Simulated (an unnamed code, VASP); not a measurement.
# One calculation of CaF2, two programs

```
CELL_PARAMETERS angstrom
3.53250 0.00000 0.00000
0.00000 4.16744 0.00000
0.00000 0.00000 5.97778
ATOMIC_POSITIONS crystal
Ca 0.00000 0.85503 0.20191
Ca 0.00000 0.14497 0.70191
F 0.50000 0.91036 0.48008
F 0.50000 0.08964 0.98008
F 0.00000 0.36682 0.35101
F 0.00000 0.63318 0.85101
```

The cell comes from a database or a generator and needn't be the stable form of this composition.

Alike in both runs: task single point; functional PBE; k mesh 8 × 7 × 5; occupations gaussian, width 0.05 eV; no spin polarisation.

|  | VASP | unnamed code |
| --- | --- | --- |
| version | VASP 6.6.1 | unnamed code |
| potentials or method | VASP PAW PBE potentials, release 64 (Ca_sv, F) | unnamed-code PAW |
| plane-wave cutoff (eV) | 520 | 420 |
| valence electrons in the cell | 48 | 48 |

VASP gave:

```
gap on the k mesh at the Fermi level (eV)       : 6.26
least direct gap on the mesh (eV)               : 6.63
pressure (GPa)                                  : 0.1
largest component of the traceless stress (GPa) : 0.08
rms of the force components (eV/Å)              : 0.010
```

Problem. Estimate the unnamed code's values.

Solution. gap on the k mesh at the Fermi level (eV): 6.28; least direct gap on the mesh (eV): 6.65; pressure (GPa): -0.1; largest component of the traceless stress (GPa): 0.25; rms of the force components (eV/Å): 0.012.

Atom by atom the forces differ by 0.003 eV/Å (rms over components). With one functional, cell and mesh, what is left measures potentials, basis and numerics.

Caveats: an odd mesh through Γ misses points on the zone boundary, where band edges often lie (VASP); odd divisions of the mesh miss points on the zone boundary, where band edges often lie, so the gap on the mesh can be too wide (unnamed code); the pressure holds a Pulay correction of +0.5 GPa for the finite cutoff (unnamed code). PBE gaps usually lie below the measured ones, often by a third to a half.

Run times:

|  | VASP | unnamed code |
| --- | --- | --- |
| wall time | not given | 9.6 s |
| run on | 1 core | 2 threads |
| processor | AMD EPYC 9R45 (Zen 5) | Arm Neoverse V2 |
| launch command | `python run.py` | `dft run input.yaml --threads 2 --pin off --max-ram 5632MiB --backend cpu --events-out ev --progress --plain --runs-dir out` |

Each time is that of a single run on a host shared with other jobs, which can slow it. A run may also have computed things that aren't shown. The unnamed code was a development build. These times show the scale of the cost.
